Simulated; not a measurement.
Computed with DFT PBE, scalar-relativistic, plane waves, PAW. All cells share a 420 eV cutoff and Γ-centred k meshes spaced at most about 0.3 Å⁻¹ (about 0.25 or finer for metals, 2π included). No spin polarisation.

All energies are static (0 K, no zero-point motion).

Two relaxed structures of GaI3:

A.

```cif
data_structure
_symmetry_space_group_name_H-M 'P6/mmm'
_symmetry_Int_Tables_number 191
_cell_length_a 6.7071
_cell_length_b 6.7071
_cell_length_c 4.3048
_cell_angle_alpha 90.000
_cell_angle_beta 90.000
_cell_angle_gamma 120.000
_cell_volume 167.71
loop_
_atom_site_label
_atom_site_type_symbol
_atom_site_symmetry_multiplicity
_atom_site_Wyckoff_symbol
_atom_site_fract_x
_atom_site_fract_y
_atom_site_fract_z
_atom_site_occupancy
Ga1 Ga 1 b 0.00000 0.00000 0.50000 1
I1 I 3 f 0.50000 0.00000 0.00000 1
```

B.

```cif
data_structure
_symmetry_space_group_name_H-M 'P4/mmm'
_symmetry_Int_Tables_number 123
_cell_length_a 5.8755
_cell_length_b 5.8755
_cell_length_c 4.0671
_cell_angle_alpha 90.000
_cell_angle_beta 90.000
_cell_angle_gamma 90.000
_cell_volume 140.40
loop_
_atom_site_label
_atom_site_type_symbol
_atom_site_symmetry_multiplicity
_atom_site_Wyckoff_symbol
_atom_site_fract_x
_atom_site_fract_y
_atom_site_fract_z
_atom_site_occupancy
Ga1 Ga 1 a 0.00000 0.00000 0.00000 1
I1 I 2 e 0.00000 0.50000 0.50000 1
I2 I 1 c 0.50000 0.50000 0.00000 1
```

Task: Which is lower in energy, and by how much?

Result: B is lower, by 35 meV/atom. A has space group P6/mmm (No. 191), 41.9 Å³/atom and no gap on its mesh; B has Ga and I ordered on bcc sites, space group P4/mmm (No. 123), 35.1 Å³/atom and no gap. Counting I atoms around Ga (those within 1.25 times the shortest such distance or 1.15 times the sum of covalent radii; a plus sign parts nearer from farther groups; the shortest distance is added where it is long for a bond), A has Ga 12 from 4.0 Å and B has Ga 8+4 from 3.6 Å. The denser one is the lower, and pressure would at first widen the difference. Even the lower one lies +0.11 eV/atom against the reference forms of the elements (uncorrected), so neither is stable at this level. Both come from invented guesses. The lowest form computed isn't among them: it has space group P2_1/c (No. 14), 53.7 Å³/atom, is reached from a cell as deposited in COD and lies 0.61 eV/atom below the best shown.

Weakly bound directions are ill-defined at this level, which has no dispersion term (P6/mmm), and this can change margins and order among such cells. These runs have no spin–orbit coupling, which can matter for I. The zero gap of P6/mmm, P4/mmm may come from the functional, which often closes small gaps. Cells relaxed within their symmetry can be saddle points. Some structure types and database cells were kept out of the candidates from the start, so a known form may be missing.
